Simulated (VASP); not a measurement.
# SiO2 (Cristobalite) (P4_12_12) in VASP: notebook

The runs below take SiO2 (Cristobalite) through single point, with LDA.

Everything below comes from runs of VASP 6.6.1. Logs are shortened: lines on timing, memory, paths and dates and some standing lists are left out, and cuts for length are marked.

### Step 1. The undisturbed crystal

It takes space group P4_12_12 (No. 92, tetragonal). Conventional cell: a = 4.982 Å, b = 4.982 Å, c = 6.963 Å, α = 90.00°, β = 90.00°, γ = 90.00°. Around Si (site symmetry 2) lie 4 O at 1.60 to 1.61 Å. Around O (site symmetry 1) lie 2 Si at 1.60 to 1.61 Å.

### Step 2. Single point, LDA

Contents of INCAR:

```
PREC = Accurate
ENCUT = 400
EDIFF = 1E-7
ISMEAR = 0
SIGMA = 0.05
LREAL = F
LASPH = T
NELM = 100
ALGO = Normal
ISIF = 2
LWAVE = F
LCHARG = F
NBANDS = 44
ADDGRID = F
```

Contents of KPOINTS:

```
regular mesh
0
Gamma
  6 6 4
```

Contents of POSCAR:

```
SiO2
1.0
    4.9820000000      0.0000000000      0.0000000000
    0.0000000000      4.9820000000      0.0000000000
    0.0000000000      0.0000000000      6.9630000000
Si O
4 8
Direct
    0.8162370000      0.1987920000      0.7572000000
    0.7005220000      0.7109030000      0.5028880000
    0.2071490000      0.8124350000      0.2540460000
    0.2793880000      0.3013810000      0.0012930000
    0.1062280000      0.2356920000      0.8285720000
    0.2457680000      0.6138920000      0.0467340000
    0.9023310000      0.7890350000      0.3380620000
    0.7338070000      0.3990410000      0.5768160000
    0.6104800000      0.2399460000      0.9270160000
    0.7397700000      0.8992420000      0.6859670000
    0.3953390000      0.7429820000      0.4416650000
    0.2330260000      0.0997750000      0.1726810000
```

Potentials or basis: VASP PAW LDA potentials, release 64 (Si, O).

The run is started by

```bash
> cat potpaw_LDA.64/Si/POTCAR potpaw_LDA.64/O/POTCAR > POTCAR
> mpirun -np 1 vasp_std > vasp.out
```

OUTCAR:

```text
PREC = Accurate
   ENCUT = 400
   EDIFF = 1E-7
   ISMEAR = 0
   LREAL = F
   LASPH = T
   NELM = 100
   ISIF = 2

 Found     76 irreducible k-points:

 Following reciprocal coordinates:
            Coordinates               Weight
  0.000000  0.000000  0.000000      1.000000
  0.166667  0.000000  0.000000      2.000000
  0.000000  0.166667  0.000000      2.000000
  0.333333  0.000000  0.000000      2.000000
  0.000000  0.333333  0.000000      2.000000
  0.500000  0.000000  0.000000      1.000000
   k-points           NKPTS =     76   k-points in BZ     NKDIM =     76   number of bands    NBANDS=     44
   number of dos      NEDOS =    301   number of ions     NIONS =     12
   total plane-waves  NPLWV =  49152
   dimension x,y,z NGX =    32 NGY =   32 NGZ =   48
   dimension x,y,z NGXF=    64 NGYF=   64 NGZF=   96
   ions per type =               4   8
   NGX,Y,Z   is equivalent  to a cutoff of  10.68, 10.68, 11.46 a.u.
   NGXF,Y,Z  is equivalent  to a cutoff of  21.36, 21.36, 22.92 a.u.
 SYSTEM =  unknown system
   PREC   = accura    normal or accurate (medium, high low for compatibility)
   ISTART =      0    job   : 0-new  1-cont  2-samecut
   ICHARG =      2    charge: 1-file 2-atom 10-const
   ISPIN  =      1    spin polarized calculation?
   LNONCOLLINEAR =      F non collinear calculations
   LSORBIT =      F    spin-orbit coupling
   LASPH  =      T    aspherical Exc in radial PAW
   ENCUT  =  400.0 eV  29.40 Ry    5.42 a.u.   8.12  8.12 11.35*2*pi/ulx,y,z
   NELM   =    100;   NELMIN=  2; NELMDL= -5     # of ELM steps
   EDIFF  = 0.1E-06   stopping-criterion for ELM
   LREAL  =      F    real-space projection
   EDIFFG = 0.1E-05   stopping-criterion for IOM
   NSW    =      0    number of steps for IOM
   IBRION =     -1    ionic relax: 0-MD 1-quasi-New 2-CG
   NFREE  =      0    steps in history (QN), initial steepest desc. (CG)
   ISIF   =      2    stress and relaxation
   ISYM   =      2    0-nonsym 1-usesym 2-fastsym
   POTIM  = 0.5000    time-step for ionic-motion
   TEBEG  =    0.0;   TEEND  =   0.0 temperature during run
   PSTRESS=    0.0 pullay stress
   NELECT =      64.0000    total number of electrons
   NUPDOWN=      -1.0000    fix difference up-down
   EMIN   =  10.00;   EMAX   =-10.00  energy-range for DOS
   EFERMI =   0.00;   METHOD = LEGACY
   ISMEAR =     0;   SIGMA  =   0.05  broadening in eV -4-tet -1-fermi 0-gaus
   EFERMI_NEDOS =   21; number of points for ismear=-14 and -15
   IALGO  =     38    algorithm
   IMIX   =      4    mixing-type and parameters
     AMIX     =   0.40;   BMIX     =  1.00
     AMIX_MAG =   1.60;   BMIX_MAG =  1.00
  volume/ion in A,a.u.               =      14.40        97.19
  Fermi-wavevector in a.u.,A,eV,Ry     =   1.175620  2.221599 18.804365  1.382082
  Thomas-Fermi vector in A             =   2.311997
   LORBIT       =      0    0 simple, 1 ext, 2 COOP (PROOUT), +10 PAW based schemes
   GGA     = CA    functional components
   LHFCALC =     F    Hartree Fock is set to
   AEXX    =    0.0000 exact exchange contribution
   IVDW    =     0    specifies the selected vdW correction
   LEPSILON=     F    determine dielectric tensor
   LRPA    =     F    only Hartree local field effects (RPA)
 non-spin polarized calculation
 Gauss-broadening in eV      SIGMA  =   0.05
  energy-cutoff  :      400.00
  volume of cell :      172.82
 maximum number of plane-waves:      3176
   NGX = 17   NGY = 17   NGZ = 23

 number of electron      63.9999983 magnetization

 Free energy of the ion-electron system (eV)
  ---------------------------------------------------
  ext. energy  EPLUGINS =         0.00000000
  ---------------------------------------------------
  free energy    TOTEN  =      -102.54251389 eV

  energy without entropy =     -102.54251389  energy(sigma->0) =     -102.54251389

 E-fermi :   0.3763     XC(G=0):  -8.9656

 val. band max:        0.1023293666   @ k =   0.0000   0.0000   0.0000
 cond. band min:       5.1139545130   @ k =   0.0000   0.0000   0.0000
 fundamental gap:      5.0116251464
 Fermi energy:         0.3763479553

 k-point     1 :       0.0000    0.0000    0.0000
  band No.  band energies     occupation
      1     -19.6876      2.00000
      2     -18.9059      2.00000
      3     -18.5743      2.00000
      4     -17.5236      2.00000
      5     -17.4346      2.00000
      6     -17.2630      2.00000
[... 36 lines left out ...]
     43      10.8406      0.00000
     44      11.1692      0.00000

 k-point     2 :       0.1667    0.0000    0.0000
  band No.  band energies     occupation
      1     -19.6462      2.00000
      2     -18.8746      2.00000
      3     -18.5817      2.00000
      4     -17.6297      2.00000
      5     -17.4268      2.00000
      6     -17.2610      2.00000
[... 36 lines left out ...]
     43      10.9026      0.00000
     44      11.2434      0.00000

 k-point     3 :       0.0000    0.1667    0.0000
  band No.  band energies     occupation
      1     -19.6450      2.00000
      2     -18.9392      2.00000
      3     -18.5342      2.00000
      4     -17.5227      2.00000
      5     -17.4333      2.00000
      6     -17.2976      2.00000
[... 36 lines left out ...]
     43      10.9506      0.00000
     44      11.0743      0.00000

 k-point     4 :       0.3333    0.0000    0.0000
  band No.  band energies     occupation
      1     -19.5494      2.00000
      2     -18.8455      2.00000
      3     -18.5526      2.00000
      4     -17.8116      2.00000
      5     -17.4752      2.00000
      6     -17.2485      2.00000
[... 36 lines left out ...]
     43      10.6955      0.00000
     44      10.9537      0.00000

 k-point     5 :       0.0000    0.3333    0.0000
  band No.  band energies     occupation
      1     -19.5395      2.00000
      2     -19.0238      2.00000
      3     -18.4471      2.00000
      4     -17.5251      2.00000
      5     -17.4276      2.00000
      6     -17.3565      2.00000
[... 36 lines left out ...]
     43      10.6636      0.00000
     44      11.1028      0.00000

 k-point     6 :       0.5000    0.0000    0.0000
  band No.  band energies     occupation
      1     -19.4900      2.00000
      2     -18.8623      2.00000
      3     -18.4945      2.00000
      4     -17.9192      2.00000
      5     -17.5085      2.00000
      6     -17.2419      2.00000
[... 36 lines left out ...]
     43      10.7159      0.00000
     44      10.7450      0.00000

 [... further k-points ...]

------------------------ aborting loop because EDIFF is reached ----------------------------------------

  FORCE on cell =-STRESS in cart. coord.  units (eV):
  Direction    XX          YY          ZZ          XY          YZ          ZX
  --------------------------------------------------------------------------------------
  -------------------------------------------------------------------------------------
  Total       -2.1612696     -3.4895151     -2.7384125      3.4960961     -0.1916709      4.2113769
  in kB      -20.0362150    -32.3498164    -25.3866626     32.4108262     -1.7768995     39.0418919
  external PRESSURE =     -25.9242313 kB  Pullay stress =       0.0000000 kB

 VOLUME and BASIS-vectors are now :
 -----------------------------------------------------------------------------
  energy-cutoff  :      400.00
  volume of cell :      172.82
      direct lattice vectors                 reciprocal lattice vectors
     4.982000000  0.000000000  0.000000000     0.200722601  0.000000000  0.000000000
     0.000000000  4.982000000  0.000000000     0.000000000  0.200722601  0.000000000
     0.000000000  0.000000000  6.963000000     0.000000000  0.000000000  0.143616257

 POSITION                                       TOTAL-FORCE (eV/Angst)
 -----------------------------------------------------------------------------------
      4.06649      0.99038      5.27238        -4.125426      0.002840     -2.363627
      3.49000      3.54172      3.50161         0.464704     -1.673641      2.118391
      1.03202      4.04755      1.76892        -0.639703     -3.380660     -0.180579
      1.39191      1.50148      0.00900         5.920928      0.681831      0.414933
      0.52923      1.17422      5.76935         0.066047     -0.718807     -2.383036
      1.22442      3.05841      0.32541        -0.224902      1.516301      3.321252
      4.49541      3.93097      2.35393         1.172476     -0.120592     -1.489108
      3.65583      1.98802      4.01637         0.744790      0.288681      0.082178
      3.04141      1.19541      6.45481        -3.008711      1.212315      2.281782
      3.68553      4.48002      4.77639         0.980869      0.237822      0.084325
      1.96958      3.70154      3.07531        -1.590127      0.302594     -2.323508
      1.16094      0.49708      1.20238         0.239056      1.651317      0.436997
 -----------------------------------------------------------------------------------
    total drift:                                0.003051     -0.002909     -0.000930

  FREE ENERGIE OF THE ION-ELECTRON SYSTEM (eV)
  ---------------------------------------------------
  free  energy   TOTEN  =      -102.5425138865 eV

  energy  without entropy=     -102.5425138865  energy(sigma->0) =     -102.54251389
```

It took 2.5 min on 1 thread of Intel Xeon 6975P-C (Granite Rapids), shared host; peak memory 0.36 GiB.

The run converged, but some of its settings lie outside the range that counts as converged, so its numbers aren't taken as properties of the crystal.

Results:

| Quantity | Value |
| --- | --- |
| Free energy | -102.5425 eV |
| Largest force | 5.974 eV/Å |
| Band gap on the k mesh | 5.01 eV, direct |

Caveat: the cutoff is under 1.25 times the usual one of these potentials, so pressure, stress and relaxed cells hold a basis-set (Pulay) error; the cell was measured hot, at 340 K.

### Step 3. Single point, LDA

Edit INCAR of step 2 so:

```diff
@@ -1,3 +1,3 @@
 PREC = Accurate
-ENCUT = 400
+ENCUT = 460
 EDIFF = 1E-7
```

KPOINTS is that of step 2.

POSCAR is that of step 2.

Potentials or basis: VASP PAW LDA potentials, release 64 (Si, O).

The run is started by

```bash
> cat potpaw_LDA.64/Si/POTCAR potpaw_LDA.64/O/POTCAR > POTCAR
> mpirun -np 1 vasp_std > vasp.out
```

Wall time 3.5 min (1 thread of Intel Xeon 6975P-C (Granite Rapids), shared host); peak memory 0.42 GiB.

These settings aren't checked as converged: the numbers below hold their error.

What came out:

- Free energy: -102.3877 eV
- Pressure: 1.1 GPa
- Largest force: 5.977 eV/Å
- Band gap on the k mesh: 5.01 eV, direct

Caveat: the cutoff is under 1.25 times the usual one of these potentials, so pressure, stress and relaxed cells hold a basis-set (Pulay) error; the cell was measured hot, at 340 K.

### Step 4. The reference run

An earlier run on the cell as given: functional PBE; potentials or basis VASP PAW PBE potentials, release 64 (Si, O); cutoff 520 eV; k mesh 6 × 6 × 4; occupations fermi-dirac, width 0.05 eV; no spin polarisation.

* Pressure: 6.4 GPa
* Largest force: 0.405 eV/Å
* Band gap on the k mesh: 5.76 eV, direct
